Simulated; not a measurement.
# TaRu: axial (c/a) deformation path

Method: DFT PBEsol, scalar-relativistic, plane waves, PAW. Settings: plane waves to 420 eV, k-mesh 22×22×20 (Γ-centred), Gaussian smearing 0.15 eV. Spin–orbit coupling is left out, which can shift energies with elements as heavy as these. No spin polarisation. Energies are free energies at this smearing, counted from the undisturbed cell; pressure is positive in compression.

The starting cell (relaxed at this level; with this scan's settings it stands at -0.1 GPa; it needn't be the usual structure):

```
Ta Ru
1.0
     2.13774   -2.13824    0.00000
     2.13774    2.13824    0.00000
     0.00000    0.00000    3.38997
Ta Ru
1 1
Direct
  0.50000 0.50000 0.50000
  0.00000 0.00000 0.00000
```

At fixed volume and fractional coordinates, lengths along (0.000, 0.000, 1.000) are scaled against those across it; ρ is that ratio over its starting value. The cell is metallic on the mesh throughout. At ρ = 0.892 the cell becomes cubic (Pm-3m), and there the slope of the energy vanishes by symmetry.

```csv
ρ,ΔE (meV/atom),pressure (GPa)
0.850,25.0,-0.2
0.920,25.3,-0.3
1.000,0.0,-0.1
1.100,49.6,0.2
1.200,?,?
```

(1) Give the withheld values.

## Answers

(1) ΔE (meV/atom) at ρ = 1.200: 139.9; pressure (GPa) at ρ = 1.200: -0.2.

Cost: 5 runs of about 3.8 core-minutes in all, on Intel Xeon Platinum 8259CL (Skylake/Cascade Lake) (shared hosts).